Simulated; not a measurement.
**Spin-resolved density of states of VS2 (P-3m1)**

```
V S
1.0
     3.26967    0.00000    0.00000
    -1.63483    2.83161    0.00000
     0.00000    0.00000    5.93307
V S
1 2
Direct
  0.00000 0.00000 0.00000
  0.66667 0.33333 0.76062
  0.33333 0.66667 0.23938
```

The geometry is a structure from the Materials Project, held fixed and not relaxed.

Functional, mesh and filling: PBE, 9×9×5 k mesh, Fermi–Dirac smearing of 0.05 eV. LAPW is all-electron LAPW. Site moments are integrated in spheres about the atoms. Start moments (μB): V1 -0.6.

Question: Give the density of states by spin, smoothed by a Gaussian of 0.15 eV.

Answer: 
| E − E_F (eV) | majority (states/eV/cell) | minority (states/eV/cell) |
| --- | --- | --- |
| -7.00 | 0.00 | 0.00 |
| -6.60 | 0.00 | 0.00 |
| -6.20 | 0.02 | 0.00 |
| -5.80 | 0.39 | 0.26 |
| -5.40 | 0.81 | 0.69 |
| -5.00 | 1.48 | 1.32 |
| -4.60 | 1.35 | 1.62 |
| -4.20 | 0.77 | 0.69 |
| -3.80 | 1.25 | 1.00 |
| -3.40 | 1.99 | 1.71 |
| -3.00 | 1.96 | 2.37 |
| -2.60 | 1.20 | 1.24 |
| -2.20 | 1.35 | 1.37 |
| -1.80 | 1.22 | 1.20 |
| -1.40 | 0.75 | 0.88 |
| -1.00 | 0.46 | 0.40 |
| -0.60 | 0.97 | 0.20 |
| -0.20 | 1.20 | 0.41 |
| 0.20 | 0.87 | 1.28 |
| 0.60 | 3.19 | 0.87 |
| 1.00 | 1.14 | 2.01 |
| 1.40 | 0.01 | 2.35 |
| 1.80 | 0.07 | 0.52 |
Site moments (μB): V1 -0.73, S2 0.03, S3 0.03. Cell moment -0.71 μB.

Löwdin populations of d and f shells (filled inner shells left out):

| shell | up | down |
| --- | --- | --- |
| V1 3d | 1.50 | 2.30 |

The runs typed with the search for lower states off end where their start leads. These are results for the start and cell typed. The real compound can order otherwise, in a larger cell, or not at all, since semilocal functionals without spin fluctuations often overstate magnetism; near a collapse of the moment, mesh and smearing move it by tens of per cent.

Run time: the run behind this (3 atoms in its input) took 29 s of wall time on 2 threads of Arm Neoverse V2, with a peak memory of 0.5 GiB. Launch command: `dft run input.yaml --threads 2 --pin off --max-ram 6144MiB --backend cpu --events-out ev --progress --plain --runs-dir out`. The host was shared with other jobs. The program was a development build.
